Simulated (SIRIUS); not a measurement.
A run of SIRIUS 7.12.0 is set up as follows.

File sirius.json:

```json
{
  "control": {
    "processing_unit": "cpu",
    "std_evp_solver_name": "lapack",
    "gen_evp_solver_name": "lapack",
    "verbosity": 2,
    "print_forces": true,
    "ortho_rf": true,
    "use_second_variation": true,
    "rmt_max": 3.0,
    "num_bands_to_print": 24,
    "save_wf": true
  },
  "parameters": {
    "electronic_structure_method": "full_potential_lapwlo",
    "xc_functionals": ["XC_GGA_X_PBE", "XC_GGA_C_PBE"],
    "core_relativity": "dirac",
    "valence_relativity": "koelling_harmon",
    "num_fv_states": 52,
    "smearing": "fermi_dirac",
    "smearing_width": 0.0018374661,
    "pw_cutoff": 25,
    "gk_cutoff": 4.73,
    "lmax_apw": 13,
    "lmax_rho": 8,
    "lmax_pot": 8,
    "num_mag_dims": 0,
    "auto_rmt": 0,
    "ngridk": [4, 4, 4],
    "shiftk": [0, 0, 0],
    "num_dft_iter": 80,
    "energy_tol": 1e-07,
    "density_tol": 1e-05,
    "use_symmetry": true
  },
  "settings": {"tol_ne": 1e-10},
  "iterative_solver": {"type": "exact"},
  "mixer": {"type": "anderson", "beta": 0.5, "max_history": 8},
  "unit_cell": {
    "lattice_vectors": [
      [-3.9684248617, 3.9684248617, 7.5589044985],
      [3.9684248617, -3.9684248617, 7.5589044985],
      [3.9684248617, 3.9684248617, -7.5589044985]
    ],
    "atom_types": ["Mo", "N"],
    "atom_files": {"Mo": "Mo.json", "N": "N.json"},
    "atoms": {
      "Mo": [[0.742, 0.742, 0.0], [0.492, 0.992, 0.5], [0.008, 0.508, 0.5], [0.258, 0.258, 0.0]],
      "N": [[0.75, 0.25, 0.5], [0.0, 0.0, 0.0]]
    }
  }
}
```

Contents of Mo.json:

```json
{
  "name": "molybdenum",
  "symbol": "Mo",
  "number": 42,
  "mass": 95.96,
  "rmin": 1e-06,
  "rmt": 2.36,
  "nrmt": 800,
  "rinf": 17.03,
  "core": "1s2s2p3s3p3d",
  "valence": [
    {"basis": [{"enu": 0.34, "dme": 0, "n": 0, "auto": 0}, {"enu": 0.34, "dme": 1, "n": 0, "auto": 0}]},
    {"l": 0, "n": 1, "basis": [{"enu": 0.44, "dme": 0, "n": 0, "auto": 0}]},
    {"l": 1, "n": 2, "basis": [{"enu": 0.44, "dme": 0, "n": 0, "auto": 0}]},
    {"l": 2, "n": 3, "basis": [{"enu": 0.44, "dme": 0, "n": 0, "auto": 0}]},
    {"l": 3, "n": 4, "basis": [{"enu": 0.44, "dme": 0, "n": 0, "auto": 0}]}
  ],
  "lo": [
    {"l": 0, "basis": [{"enu": 0.44, "dme": 0, "n": 0, "auto": 0}, {"enu": 0.44, "dme": 1, "n": 0, "auto": 0}]},
    {
      "l": 0,
      "basis": [{"enu": -1.7759, "dme": 0, "n": 4, "auto": 1}, {"enu": -1.7759, "dme": 1, "n": 4, "auto": 1}]
    },
    {
      "l": 0,
      "basis": [{"enu": -1.7759, "dme": 1, "n": 4, "auto": 1}, {"enu": 0.44, "dme": 0, "n": 0, "auto": 0}]
    },
    {"l": 0, "basis": [{"enu": 0.44, "dme": 0, "n": 0, "auto": 0}, {"enu": 3.3127, "dme": 0, "n": 0, "auto": 0}]},
    {"l": 1, "basis": [{"enu": 0.44, "dme": 0, "n": 0, "auto": 0}, {"enu": 0.44, "dme": 1, "n": 0, "auto": 0}]},
    {
      "l": 1,
      "basis": [{"enu": -0.8313, "dme": 0, "n": 4, "auto": 1}, {"enu": -0.8313, "dme": 1, "n": 4, "auto": 1}]
    },
    {
      "l": 1,
      "basis": [{"enu": -0.8313, "dme": 1, "n": 4, "auto": 1}, {"enu": 0.44, "dme": 0, "n": 0, "auto": 0}]
    },
    {"l": 1, "basis": [{"enu": 0.44, "dme": 0, "n": 0, "auto": 0}, {"enu": 3.7436, "dme": 0, "n": 0, "auto": 0}]},
    {"l": 2, "basis": [{"enu": 0.44, "dme": 0, "n": 0, "auto": 0}, {"enu": 0.44, "dme": 1, "n": 0, "auto": 0}]},
    {"l": 2, "basis": [{"enu": 0.44, "dme": 1, "n": 0, "auto": 0}, {"enu": 0.44, "dme": 2, "n": 0, "auto": 0}]},
    {"l": 2, "basis": [{"enu": 0.44, "dme": 0, "n": 0, "auto": 0}, {"enu": 3.2409, "dme": 0, "n": 0, "auto": 0}]},
    {"l": 3, "basis": [{"enu": 0.44, "dme": 0, "n": 0, "auto": 0}, {"enu": 0.44, "dme": 1, "n": 0, "auto": 0}]},
    {"l": 3, "basis": [{"enu": 0.44, "dme": 0, "n": 0, "auto": 0}, {"enu": 3.5641, "dme": 0, "n": 0, "auto": 0}]}
  ],
  "free_atom": [... radial grid and density of the free atom, the start of the SCF ...]
}
```

N.json

```json
{
  "name": "nitrogen",
  "symbol": "N",
  "number": 7,
  "mass": 14.0067,
  "rmin": 1e-06,
  "rmt": 1.48,
  "nrmt": 800,
  "rinf": 13.03,
  "core": "1s",
  "valence": [
    {"basis": [{"enu": 0.34, "dme": 0, "n": 0, "auto": 0}, {"enu": 0.34, "dme": 1, "n": 0, "auto": 0}]},
    {"l": 0, "n": 1, "basis": [{"enu": 0.2848, "dme": 0, "n": 0, "auto": 0}]},
    {"l": 1, "n": 2, "basis": [{"enu": 0.44, "dme": 0, "n": 0, "auto": 0}]},
    {"l": 2, "n": 3, "basis": [{"enu": 0.44, "dme": 0, "n": 0, "auto": 0}]},
    {"l": 3, "n": 4, "basis": [{"enu": 0.44, "dme": 0, "n": 0, "auto": 0}]}
  ],
  "lo": [
    {
      "l": 0,
      "basis": [{"enu": 0.2848, "dme": 0, "n": 0, "auto": 0}, {"enu": 0.2848, "dme": 1, "n": 0, "auto": 0}]
    },
    {
      "l": 0,
      "basis": [{"enu": 0.2848, "dme": 1, "n": 0, "auto": 0}, {"enu": 0.2848, "dme": 2, "n": 0, "auto": 0}]
    },
    {
      "l": 0,
      "basis": [{"enu": 0.2848, "dme": 0, "n": 0, "auto": 0}, {"enu": 5.7632, "dme": 0, "n": 0, "auto": 0}]
    },
    {"l": 1, "basis": [{"enu": 0.44, "dme": 0, "n": 0, "auto": 0}, {"enu": 0.44, "dme": 1, "n": 0, "auto": 0}]},
    {"l": 1, "basis": [{"enu": 0.44, "dme": 1, "n": 0, "auto": 0}, {"enu": 0.44, "dme": 2, "n": 0, "auto": 0}]},
    {"l": 1, "basis": [{"enu": 0.44, "dme": 0, "n": 0, "auto": 0}, {"enu": 6.7402, "dme": 0, "n": 0, "auto": 0}]},
    {"l": 2, "basis": [{"enu": 0.44, "dme": 0, "n": 0, "auto": 0}, {"enu": 0.44, "dme": 1, "n": 0, "auto": 0}]},
    {"l": 2, "basis": [{"enu": 0.44, "dme": 1, "n": 0, "auto": 0}, {"enu": 0.44, "dme": 2, "n": 0, "auto": 0}]},
    {"l": 2, "basis": [{"enu": 0.44, "dme": 0, "n": 0, "auto": 0}, {"enu": 7.562, "dme": 0, "n": 0, "auto": 0}]},
    {"l": 3, "basis": [{"enu": 0.44, "dme": 0, "n": 0, "auto": 0}, {"enu": 0.44, "dme": 1, "n": 0, "auto": 0}]}
  ],
  "free_atom": [... radial grid and density of the free atom, the start of the SCF ...]
}
```

The input sirius_start.json:

```json
{
  "control": {
    "processing_unit": "cpu",
    "std_evp_solver_name": "lapack",
    "gen_evp_solver_name": "lapack",
    "verbosity": 1,
    "print_forces": false,
    "ortho_rf": true,
    "use_second_variation": true,
    "rmt_max": 3.0,
    "num_bands_to_print": 24,
    "save_wf": false
  },
  "parameters": {
    "electronic_structure_method": "full_potential_lapwlo",
    "xc_functionals": ["XC_LDA_X", "XC_LDA_C_PW"],
    "core_relativity": "dirac",
    "valence_relativity": "koelling_harmon",
    "num_fv_states": 52,
    "smearing": "fermi_dirac",
    "smearing_width": 0.0055123983,
    "pw_cutoff": 25,
    "gk_cutoff": 3.78,
    "lmax_apw": 13,
    "lmax_rho": 8,
    "lmax_pot": 8,
    "num_mag_dims": 0,
    "auto_rmt": 0,
    "ngridk": [2, 2, 2],
    "shiftk": [0, 0, 0],
    "num_dft_iter": 30,
    "energy_tol": 0.01,
    "density_tol": 0.05,
    "use_symmetry": true
  },
  "settings": {"tol_ne": 1e-10},
  "iterative_solver": {"type": "exact"},
  "mixer": {"type": "anderson", "beta": 0.5, "max_history": 8},
  "unit_cell": {
    "lattice_vectors": [
      [-3.9684248617, 3.9684248617, 7.5589044985],
      [3.9684248617, -3.9684248617, 7.5589044985],
      [3.9684248617, 3.9684248617, -7.5589044985]
    ],
    "atom_types": ["Mo", "N"],
    "atom_files": {"Mo": "Mo.json", "N": "N.json"},
    "atoms": {
      "Mo": [[0.742, 0.742, 0.0], [0.492, 0.992, 0.5], [0.008, 0.508, 0.5], [0.258, 0.258, 0.0]],
      "N": [[0.75, 0.25, 0.5], [0.0, 0.0, 0.0]]
    }
  }
}
```

The input sirius_bands.json:

```json
{
  "control": {
    "processing_unit": "cpu",
    "std_evp_solver_name": "lapack",
    "gen_evp_solver_name": "lapack",
    "verbosity": 2,
    "print_forces": true,
    "ortho_rf": true,
    "use_second_variation": true,
    "rmt_max": 3.0,
    "num_bands_to_print": 24,
    "save_wf": true
  },
  "parameters": {
    "electronic_structure_method": "full_potential_lapwlo",
    "xc_functionals": ["XC_GGA_X_PBE", "XC_GGA_C_PBE"],
    "core_relativity": "dirac",
    "valence_relativity": "koelling_harmon",
    "num_fv_states": 52,
    "smearing": "fermi_dirac",
    "smearing_width": 0.0018374661,
    "pw_cutoff": 25,
    "gk_cutoff": 4.73,
    "lmax_apw": 13,
    "lmax_rho": 8,
    "lmax_pot": 8,
    "num_mag_dims": 0,
    "auto_rmt": 0,
    "ngridk": [4, 4, 4],
    "shiftk": [0, 0, 0],
    "num_dft_iter": 80,
    "energy_tol": 1e-07,
    "density_tol": 1e-05,
    "use_symmetry": true
  },
  "settings": {"tol_ne": 1e-10},
  "iterative_solver": {"type": "exact"},
  "mixer": {"type": "anderson", "beta": 0.5, "max_history": 8},
  "unit_cell": {
    "lattice_vectors": [
      [-3.9684248617, 3.9684248617, 7.5589044985],
      [3.9684248617, -3.9684248617, 7.5589044985],
      [3.9684248617, 3.9684248617, -7.5589044985]
    ],
    "atom_types": ["Mo", "N"],
    "atom_files": {"Mo": "Mo.json", "N": "N.json"},
    "atoms": {
      "Mo": [[0.742, 0.742, 0.0], [0.492, 0.992, 0.5], [0.008, 0.508, 0.5], [0.258, 0.258, 0.0]],
      "N": [[0.75, 0.25, 0.5], [0.0, 0.0, 0.0]]
    }
  },
  "kpoints_rel": {
    "G": [0.0, 0.0, 0.0],
    "N": [0.0, 0.5, 0.0],
    "P": [0.25, 0.25, 0.25],
    "S": [-0.31890625, 0.31890625, 0.31890625],
    "S1": [0.31890625, 0.68109375, -0.31890625],
    "X": [0.0, 0.0, 0.5],
    "Y": [-0.1378125, 0.1378125, 0.5],
    "Y1": [0.5, 0.5, -0.1378125],
    "Z": [0.5, 0.5, -0.5]
  },
  "kpoints_path": ["G", "X", "Y", "S", "G", "Z", "S1", "N", "P", "Y1", "Z"]
}
```

Potentials or basis: all-electron FP-LAPW (Koelling-Harmon valence), apw+lo standard.

The run is started by

```console
$ OMP_NUM_THREADS=2 sirius.scf --input=sirius_start.json --output=start.json
$ OMP_NUM_THREADS=2 sirius.scf --input=sirius.json --output=output.json --task=1
$ OMP_NUM_THREADS=2 sirius.scf --input=sirius_bands.json --output=bands_out.json --task=2
```

Q: Estimate the band gap along the path.

A: None (metal or under the smearing width).

Q: What does it give for the largest force?

A: 0.274 eV/Å.

Levels at the corners of the path, in eV from the Fermi level:
```csv
point,band 29,band 30,band 31,band 32,band 33,band 34,band 35,band 36,band 37,band 38
Γ,-2.16,-1.58,-0.85,-0.85,-0.66,-0.66,-0.27,0.28,1.80,2.24
X,-1.97,-1.97,-1.59,-1.59,0.10,0.10,1.52,1.52,1.73,1.73
Y,-2.40,-2.40,-1.66,-1.66,0.46,0.46,1.15,1.15,1.77,1.77
S,-2.67,-1.92,-1.16,-1.07,-0.26,-0.12,0.86,1.22,1.29,1.80
Γ,-2.16,-1.58,-0.85,-0.85,-0.66,-0.66,-0.27,0.28,1.80,2.24
Z,-3.77,-3.77,0.18,0.18,0.19,0.19,0.66,0.66,1.86,1.86
S1,-2.67,-1.92,-1.16,-1.07,-0.26,-0.12,0.86,1.22,1.29,1.80
N,-2.44,-2.08,-1.77,-0.73,-0.39,-0.16,0.36,1.22,1.25,1.54
P,-1.54,-1.54,-1.29,-1.29,0.78,0.78,1.13,1.13,1.80,1.80
Y1,-2.40,-2.40,-1.66,-1.66,0.46,0.46,1.15,1.15,1.77,1.77
Z,-3.77,-3.77,0.18,0.18,0.19,0.19,0.66,0.66,1.86,1.86
```

Caveat: the k mesh is coarse (spacing up to 0.53 Å⁻¹), so the values aren't converged.

Timing: the PBE band structure behind this (6 atoms in its input) needed 8 min of wall time on 2 threads of Arm Neoverse V1. The host was shared, so the time is rough.
